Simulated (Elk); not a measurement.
# ZnAg (Pm-3m) in Elk: tuning threads

Aim: find the choice of threads that runs ZnAg fastest, at PBE. This setting moves, with any that are tied to it; all else stays.

Everything below comes from runs of Elk 11.2.3 (patched build). Logs are shortened: lines on timing, memory, paths and dates and some standing lists are left out, and cuts for length are marked.

### 1 Starting point

It takes space group Pm-3m (No. 221, cubic). Conventional cell: a = 3.156 Å, b = 3.156 Å, c = 3.156 Å, α = 90.00°, β = 90.00°, γ = 90.00°. Around Ag (site symmetry m-3m) lie 8 Zn at 2.73 Å. Zn (site symmetry m-3m) has 8 Ag at 2.73 Å as nearest neighbours.

### 2 With threads 56

Input file elk.in:

```
tasks
  0

xctype
  20

rgkmax
  8.0

gmaxvr
  14.0

lmaxapw
  9

lmaxo
  8

nrmtscf
  1.5

nempty
  8

epspot
  1e-06

epsengy
  1e-05

maxscl
  120

stype
  3

swidth
  0.001837466

tforce
  .true.

sppath
  './'

avec
  5.96397564932 0.00000000000 0.00000000000
  0.00000000000 5.96397564932 0.00000000000
  0.00000000000 0.00000000000 5.96397564932

atoms
  2
  'Ag.in'
  1
  0.0000000000 0.0000000000 0.0000000000   0.000 0.000 0.000
  'Zn.in'
  1
  0.5000000000 0.5000000000 0.5000000000   0.000 0.000 0.000

ngridk
  8 8 8
```

Input file Ag.in:

```
 'Ag'                                       : spsymb
 'silver'                                   : spname
  -47.0000                                  : spzn
   196631.6998                              : spmass
  0.291730E-06    2.5700    45.2731    600    : rminsp, rmt, rmaxsp, nrmt
  15                                        : nstsp
   1   0   1   2.00000  T                   : nsp, lsp, ksp, occsp, spcore
   2   0   1   2.00000  T
   2   1   1   2.00000  T
   2   1   2   4.00000  T
   3   0   1   2.00000  T
   3   1   1   2.00000  T
   3   1   2   4.00000  T
   3   2   2   4.00000  T
   3   2   3   6.00000  T
   4   0   1   2.00000  F
   4   1   1   2.00000  F
   4   1   2   4.00000  F
   4   2   2   4.00000  F
   4   2   3   6.00000  F
   5   0   1   1.00000  F
   1                                        : apword
    0.1500   0  F                           : apwe0, apwdm, apwve
   0                                        : nlx
   6                                        : nlorb
   0   2                                    : lorbl, lorbord
    0.1500   0  F                           : lorbe0, lorbdm, lorbve
    0.1500   1  F
   1   2                                    : lorbl, lorbord
    0.1500   0  F                           : lorbe0, lorbdm, lorbve
    0.1500   1  F
   2   2                                    : lorbl, lorbord
    0.1500   0  F                           : lorbe0, lorbdm, lorbve
    0.1500   1  F
   0   2                                    : lorbl, lorbord
    0.1500   0  F                           : lorbe0, lorbdm, lorbve
   -3.4920   0  T
   1   2                                    : lorbl, lorbord
    0.1500   0  F                           : lorbe0, lorbdm, lorbve
   -2.0961   0  T
   2   2                                    : lorbl, lorbord
    0.1500   0  F                           : lorbe0, lorbdm, lorbve
   -0.2735   0  T
```

Input file Zn.in:

```
 'Zn'                                       : spsymb
 'zinc'                                     : spname
  -30.0000                                  : spzn
   119233.3130                              : spmass
  0.365148E-06    2.3700    37.9880    500    : rminsp, rmt, rmaxsp, nrmt
  10                                        : nstsp
   1   0   1   2.00000  T                   : nsp, lsp, ksp, occsp, spcore
   2   0   1   2.00000  T
   2   1   1   2.00000  T
   2   1   2   4.00000  T
   3   0   1   2.00000  T
   3   1   1   2.00000  F
   3   1   2   4.00000  F
   3   2   2   4.00000  F
   3   2   3   6.00000  F
   4   0   1   2.00000  F
   1                                        : apword
    0.1500   0  F                           : apwe0, apwdm, apwve
   0                                        : nlx
   5                                        : nlorb
   0   2                                    : lorbl, lorbord
    0.1500   0  F                           : lorbe0, lorbdm, lorbve
    0.1500   1  F
   1   2                                    : lorbl, lorbord
    0.1500   0  F                           : lorbe0, lorbdm, lorbve
    0.1500   1  F
   2   2                                    : lorbl, lorbord
    0.1500   0  F                           : lorbe0, lorbdm, lorbve
    0.1500   1  F
   1   2                                    : lorbl, lorbord
    0.1500   0  F                           : lorbe0, lorbdm, lorbve
   -3.0221   0  T
   2   2                                    : lorbl, lorbord
    0.1500   0  F                           : lorbe0, lorbdm, lorbve
   -0.3778   0  T
```

Potentials or basis: APW+lo.

Started as:

```sh
OMP_NUM_THREADS=56 elk
```

It took 5.5 s on 56 threads of Arm Neoverse N1, host not shared; peak memory 0.66 GiB.

It converged, with:

| Property | Result |
| --- | --- |
| Free energy | -193566.1347 eV |
| Band gap on the k mesh | none (metal or under the smearing width) |
| Density of states at the Fermi level | 0.23 states/eV per cell |

### 3 With threads 32

elk.in is that of step 2.

Ag.in is that of step 2.

Zn.in is that of step 2.

Potentials or basis: APW+lo.

Started as:

```sh
OMP_NUM_THREADS=32 elk
```

It took 5.9 s on 32 threads of Arm Neoverse N1, host not shared; peak memory 0.37 GiB.

The run converged. Its results:

| Quantity | Value |
| --- | --- |
| Free energy | -193566.1347 eV |
| Band gap on the k mesh | none (metal or under the smearing width) |
| Density of states at the Fermi level | 0.23 states/eV per cell |

### 4 With threads 16

elk.in is that of step 3.

Ag.in is that of step 3.

Zn.in is that of step 3.

Started as:

```sh
OMP_NUM_THREADS=16 elk
```

It took 6.3 s on 16 threads of Arm Neoverse N1, host not shared; peak memory 0.22 GiB.

The run converged. Its results:

| Quantity | Value |
| --- | --- |
| Free energy | -193566.1347 eV |
| Band gap on the k mesh | none (metal or under the smearing width) |
| Density of states at the Fermi level | 0.23 states/eV per cell |

### 5 With threads 8

elk.in is that of step 4.

Ag.in is that of step 4.

Zn.in is that of step 4.

Started as:

```sh
OMP_NUM_THREADS=8 elk
```

Run time: 8.6 s. Hardware: 8 threads of Arm Neoverse N1, host not shared; peak memory 0.15 GiB.

The run converged. Its results:

```
Free energy                          : -193566.1347 eV
Band gap on the k mesh               : none (metal or under the smearing width)
Density of states at the Fermi level : 0.23 states/eV per cell
```

### 6 With threads 4

elk.in is that of step 5.

Ag.in is that of step 5.

Zn.in is that of step 5.

Potentials or basis: APW+lo.

Started as:

```sh
OMP_NUM_THREADS=4 elk
```

Run time: 13 s. Hardware: 4 threads of Arm Neoverse N1, host not shared; peak memory 0.11 GiB.

It converged, with:

```yaml
Free_energy: -193566.1347 eV
Band_gap_on_the_k_mesh: none (metal or under the smearing width)
Density_of_states_at_the_Fermi_level: 0.23 states/eV per cell
```

### 7 With threads 2

elk.in is that of step 6.

Ag.in is that of step 6.

Zn.in is that of step 6.

Started as:

```sh
OMP_NUM_THREADS=2 elk
```

Run time: 23 s. Hardware: 2 threads of Arm Neoverse N1, host not shared; peak memory 0.08 GiB.

The run converged. Its results:

```
Free energy                          : -193566.1347 eV
Band gap on the k mesh               : none (metal or under the smearing width)
Density of states at the Fermi level : 0.23 states/eV per cell
```

### 8 With threads 1

elk.in is that of step 7.

Ag.in is that of step 7.

Zn.in is that of step 7.

Potentials or basis: APW+lo.

Started as:

```sh
OMP_NUM_THREADS=1 elk
```

INFO.OUT:

```text
┌─────────────────────────┐
│ Elk code version 11.2.3 │
└─────────────────────────┘

All units are atomic (Hartree, Bohr, etc.)

┌─────────────────────────────────────────────────┐
│ Ground-state run starting from atomic densities │
└─────────────────────────────────────────────────┘

Lattice vectors :
   5.963975649       0.000000000       0.000000000
   0.000000000       5.963975649       0.000000000
   0.000000000       0.000000000       5.963975649

Reciprocal lattice vectors :
   1.053522965       0.000000000       0.000000000
   0.000000000       1.053522965       0.000000000
   0.000000000       0.000000000       1.053522965

Unit cell volume      :    212.1326829
Brillouin zone volume :    1.169316345

Muffin-tin inner radius fraction :   0.1000000000E-01

Nuclei treated as point charges

Species : 1 (Ag)
 parameters loaded from : Ag.in
 name : silver
 nuclear charge    :   -47.00000000
 electronic charge :    47.00000000
 atomic mass :    196631.6998
 muffin-tin radius :    2.570000000
 number of radial points in muffin-tin :    897
 inner part over the whole radius :   0.9935885419E-02
 number on inner part of muffin-tin    :    645
 approximate nuclear radius :   0.8648227117E-04
 number of mesh points to nuclear radius :    334
 atomic positions (lattice), magnetic fields (Cartesian) :
  1 :   0.00000000  0.00000000  0.00000000    0.00000000  0.00000000  0.00000000

Species : 2 (Zn)
 parameters loaded from : Zn.in
 name : zinc
 nuclear charge    :   -30.00000000
 electronic charge :    30.00000000
 atomic mass :    119233.3130
 muffin-tin radius :    2.370000000
 number of radial points in muffin-tin :    749
 inner part over the whole radius :   0.9801906758E-02
 number on inner part of muffin-tin    :    534
[... 166 lines left out ...]

Energies :
 Fermi                       :     0.25931544362309
 sum of occupied eigenvalues :     -4211.0895599592
 electron kinetic            :      7392.3497271399
 core electron kinetic       :      6982.5798726370
 Coulomb                     :     -14284.607595728
 Coulomb potential           :     -11315.241280526
 nuclear-nuclear             :     -929.12999237678
 electron-nuclear            :     -15423.800670284
 Madelung                    :     -8626.9869554645
 xc potential                :     -288.19800657272
 exchange                    :     -217.18456250089
 correlation                 :     -3.9817238307285
 electron entropic           :    -0.93574596136065E-04
 total energy                :     -7113.4242484940
[... 9 lines left out ...]
Charges :
 core                        :    40.00000000
 valence                     :    37.00000000
 interstitial                :    2.177832324
 muffin-tins (core leakage)
  species : 1 (Ag)
   atom 1                    :    45.97684790     ( -0.1149822104E-05)
  species : 2 (Zn)
   atom 1                    :    28.84531977     (  0.9565994242E-04)
 total in muffin-tins        :    74.82216768
 total calculated charge     :    77.00001094
 total charge                :    77.00000000
 error                       :   0.1093779190E-04

RMS change in Kohn-Sham potential (target) :   0.2143009795E-07 (  0.1000000000E-05)
Absolute change in total energy (target)   :   0.9885017789E-05 (  0.1000000000E-04)

Convergence targets achieved

┌──────────────────┐
│ Loop number : 18 │
└──────────────────┘

Energies :
 Fermi                       :     0.25931547190668
 sum of occupied eigenvalues :     -4211.0895579427
 electron kinetic            :      7392.3497297155
 core electron kinetic       :      6982.5798741954
 Coulomb                     :     -14284.607596119
 Coulomb potential           :     -11315.241280960
 nuclear-nuclear             :     -929.12999237678
 electron-nuclear            :     -15423.800670678
 Madelung                    :     -8626.9869556391
 xc potential                :     -288.19800669820
 exchange                    :     -217.18456250390
 correlation                 :     -3.9817238278186
 electron entropic           :    -0.93574559681232E-04
 total energy                :     -7113.4242463099
[... 9 lines left out ...]
Charges :
 core                        :    40.00000000
 valence                     :    37.00000000
 interstitial                :    2.177832274
 muffin-tins (core leakage)
  species : 1 (Ag)
   atom 1                    :    45.97684794     ( -0.1149822072E-05)
  species : 2 (Zn)
   atom 1                    :    28.84531978     (  0.9565994234E-04)
 total in muffin-tins        :    74.82216773
 total calculated charge     :    77.00001094
 total charge                :    77.00000000
 error                       :   0.1093779157E-04

┌──────────────────────────────┐
│ Self-consistent loop stopped │
└──────────────────────────────┘

Wrote STATE.OUT

Warning : forces can be off the total's slope at a low rgkmax or by a GGA

Forces :
 species :    1 (Ag)
  atom :    1
   Hellmann-Feynman          :    -0.00000000    0.00000000    0.00000000
   IBS                       :     0.00000000    0.00000000    0.00000000
   total force               :     0.00000000    0.00000000    0.00000000
   total magnitude           :     0.00000000
 species :    2 (Zn)
  atom :    1
   Hellmann-Feynman          :    -0.00000000    0.00000000    0.00000000
   IBS                       :     0.00000000    0.00000000    0.00000000
   total force               :    -0.00000000    0.00000000    0.00000000
   total magnitude           :     0.00000000
```

EQATOMS.OUT:

```text
Species :    1 (Ag)
 atom    1 is equivalent to atom(s)
   1

Species :    2 (Zn)
 atom    1 is equivalent to atom(s)
   1
```

Run time: 44 s. Hardware: 1 thread of Arm Neoverse N1, host not shared; peak memory 0.07 GiB.

Results:

| Item | Value |
| --- | --- |
| Free energy | -193566.1347 eV |
| Band gap on the k mesh | none (metal or under the smearing width) |
| Density of states at the Fermi level | 0.23 states/eV per cell |

### 9 Result

```tsv
threads	energy less the last converged row (meV/atom)	SCF cycles	wall time (s)	peak memory (GiB)
56	0.00	18	5.5	0.66
32	0.00	18	5.9	0.37
16	0.00	18	6.3	0.22
8	0.00	18	8.6	0.15
4	0.00	18	13	0.11
2	0.00	18	23	0.08
1	0.00	18	44	0.07
```

Fastest here: 56 (5.5 s), level within noise with 32, 16; slowest of those that converged: 1 (44 s). These are single runs, one after another on one machine, so differences under about a fifth mean little.
